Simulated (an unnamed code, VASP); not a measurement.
## One calculation of InAs, two programs

```
In As
1.0
     4.31140    0.00000    0.00000
    -2.15570    3.73378    0.00000
     0.00000    0.00000    7.08879
In As
2 2
Direct
  0.33333 0.66667 0.00059
  0.66667 0.33333 0.50059
  0.33333 0.66667 0.37491
  0.66667 0.33333 0.87491
```

Measurements of this composition are mostly on another form, of space group No. 216.

Alike in both runs: task relaxation of cell and atoms; functional PBE; k mesh 7 × 7 × 4; occupations fermi-dirac, width 0.05 eV; no spin polarisation.

```csv
,VASP,unnamed code
version,VASP 6.6.1,unnamed code
potentials or method,"VASP PAW PBE potentials, release 64 (In, As)",unnamed-code PAW
plane-wave cutoff (eV),580,420
valence electrons in the cell,16,56
```

|  | VASP | unnamed code | unnamed code less VASP |
| --- | --- | --- | --- |
| gap on the k mesh at the Fermi level, each at its own relaxed structure (eV) | none | none | - |
| relaxed volume (Å³/atom) | 29.95 | 29.61 | -0.345 |
| relaxed cell length with the largest relative difference (Å) | 7.202 | 7.173 | -0.0283 |
| energy change over the relaxation (meV/atom) | -11 | -6 | +5.1 |

A gap of «none» marks a metal or a gap that the smearing closes. The two sets of potentials don't hold the same shells in valence.

Caveats: this crystal is a semiconductor, whose small gap the functional closes, so the metal is an error of the method; the plane-wave basis is chosen anew once the cell has moved, so the energies of steps on either side of that aren't comparable (unnamed code).

How long it took:

- unnamed code: 34 s of wall time on 2 threads of an Intel Xeon at 2.5 GHz (Skylake/Cascade Lake), started by `dft run input.yaml --threads 2 --pin off --max-ram 5632MiB --backend cpu --events-out ev --progress --plain --runs-dir out`.

Each time is that of a single run on a host shared with other jobs, which can slow it. The unnamed code's time covers its whole relaxation, of 5 steps. The unnamed code was a development build.
